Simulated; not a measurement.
# MnSb, one structure, two calculations

Cell: a structure deposited in the COD.

```cif
data_structure
_symmetry_space_group_name_H-M 'P 1'
_symmetry_Int_Tables_number 1
_cell_length_a 4.1300
_cell_length_b 4.1300
_cell_length_c 5.8000
_cell_angle_alpha 90.000
_cell_angle_beta 90.000
_cell_angle_gamma 120.000
_cell_volume 85.68
loop_
_atom_site_label
_atom_site_type_symbol
_atom_site_fract_x
_atom_site_fract_y
_atom_site_fract_z
_atom_site_occupancy
Mn1 Mn 0.00000 0.00000 0.00000 1
Mn2 Mn 0.00000 0.00000 0.50000 1
Sb3 Sb 0.33333 0.66667 0.25000 1
Sb4 Sb 0.66667 0.33333 0.75000 1
```

Atom numbers follow the list; atoms alike are taken as one site, whose name carries the number of the first.

First run. All values are calculated (DFT, PBE, plane waves and PAW, scalar-relativistic, collinear spin, 420 eV cutoff, Γ-centred 8×8×5 k-points, Fermi–Dirac smearing 0.02 eV), not measured. Start moments as typed (μB): 4 on each Mn, none on the rest.

| site | atom | V_zz (10²¹ V/m²) | η | m (μB) |
| --- | --- | --- | --- | --- |
| Mn | 1 | -4.29 | 0.00 | 3.43 |
| Sb | 3 | 3.93 | 0.00 | -0.12 |

Second run. The same atoms and settings, except that the mesh is 9×9×6 and the Fermi–Dirac smearing is 0.05 eV.

Task: What does the second run give?

Result: 

| site | atom | V_zz | η | change of V_zz | m (μB) |
| --- | --- | --- | --- | --- | --- |
| Mn | 1 | -4.50 | 0.00 | -0.21 | 3.40 |
| Sb | 3 | 4.29 | 0.00 | +0.36 | -0.13 |

The largest change of V_zz is on Sb, from 3.93 to 4.29. In per cent, |V_zz| changes by +5 on Mn, +9 on Sb (all sites that start above 2).

Without spin–orbit coupling (the program notes it for Sb) the gradients can shift by some per cent, and by up to a factor of two, as the program warns. With these PAW files V_zz is typically within 2 to 3 % of all-electron values, but misses above 10 % occur on Sb. The magnetic order is the one that the run reached from its start moments, not necessarily the measured one.

Of two timed runs behind this (inputs of 4 atoms), the shorter needed 22 s of wall time and the longer 34 s, on one thread of Arm Neoverse V2. Launch command: `dft run input.yaml --threads 1 --pin off --max-ram 3072MiB --backend cpu --events-out ev --progress --plain --runs-dir out`. The hosts were shared with other jobs. The program was a development build.
